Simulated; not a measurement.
Bulk crystal (MoPt) after relaxation:

```
CELL_PARAMETERS angstrom
4.50160 0.00000 0.00000
0.00000 2.74914 0.00000
0.00000 0.00000 4.96964
ATOMIC_POSITIONS crystal
Mo 0.25000 0.00000 0.16307
Mo 0.75000 0.00000 0.83693
Pt 0.25000 0.50000 0.66454
Pt 0.75000 0.50000 0.33546
```

Miller indices refer to the conventional cell of Pmma (No. 51), a = 4.502 Å, b = 2.749 Å, c = 4.970 Å, α = 90.00°, β = 90.00°, γ = 90.00°.

The (100) slab of 6 planes, 11.3 Å thick with 15 Å of vacuum as cut; outer planes MoPt (top) and MoPt (bottom).

Computed with DFT PBE, scalar-relativistic, plane waves, PAW. Settings: cutoff 420 eV, Γ-centred mesh 13×7×1 on the computed 12-atom cell, Gaussian smearing of 0.10 eV; no spin polarisation. The cell repeats along c with a dipole correction in the vacuum.

Results for the relaxed slab:

| Item | Value |
| --- | --- |
| Surface energy (mean of both faces) | 2.29 J/m² |
| Work function | 5.07 eV |

Relaxation lowers the energy by 0.104 J/m² a face; the largest move is 0.076 Å.

| plane (bottom to top) | atoms | spacing to next, bulk (Å) | relaxed (Å) | change (%) | rumpling (Å) |
| --- | --- | --- | --- | --- | --- |
| 1 | MoPt | 2.251 | 2.185 | -2.9 | 0.060 |
| 2 | MoPt | 2.251 | 2.284 | +1.5 | 0.078 |
| 3 | MoPt | 2.251 | 2.228 | -1.0 | 0.040 |
| 4 | MoPt | 2.251 | 2.284 | +1.5 | 0.040 |
| 5 | MoPt | 2.251 | 2.185 | -2.9 | 0.078 |
| 6 | MoPt |  |  |  | 0.060 |

Slabs this thin can still miss converged surface energies by a few hundredths of a J/m² and work functions by about a tenth of an eV.

Spin-orbit coupling is left out, which matters for the bands of heavy elements. MoPt comes from a database of computed cells and wasn't matched to a measured crystal.

Worked out: the slab's 12 atoms lie 3.907 eV above the same atoms in the bulk. Shared over two faces of 13.66 Å² this is 143.0 meV/Å², and 1 eV/Å² is 16.02 J/m², which gives 2.29 J/m². The top two spacings change in opposite senses (-2.9 and +1.5 %). The top plane, flat in the bulk, buckles with Pt 0.06 Å above Mo.

The relaxation is modest because this (100) cut exposes a nearly close-packed plane, the counterpart of the basal plane in an hcp lattice, so each surface atom loses comparatively few neighbours. The outer spacing shrinks by 2.9 %, as is usual for transition metals: electrons freed from the cut bonds strengthen the remaining bonds to the plane below. The buckling, with Pt above Mo, fits the d-band filling. Mo, with its roughly half-filled d shell, bonds more strongly and is probably drawn inward harder than Pt, whose d states are nearly full. The work function of 5.07 eV lies between those typical of close-packed Mo and Pt surfaces, as expected for a termination containing both elements. Rumpling is largest in the second plane, not the outermost, and is still 0.040 Å in the two central planes. The slab therefore has no undistorted bulk-like core, and its alternating spacings don't establish how far the relaxation would reach into a thick crystal.

Wall time of the runs, where recorded: PBE single point (2 runs, 4 to 12 atoms), 3.8 to 56 s each; PBE cell relaxation (4 atoms), 48 s; PBE relaxation (12 atoms), 5.1 min. They ran on 4 threads of Arm Neoverse V1. Launch command: `dft run input.yaml --threads 4 --pin off --max-ram 10240MiB --backend cpu --events-out ev --progress --plain --runs-dir out`. The times give a sense of scale, and aren't a controlled comparison. The hosts were shared, so the times are rough. The program was a development build.
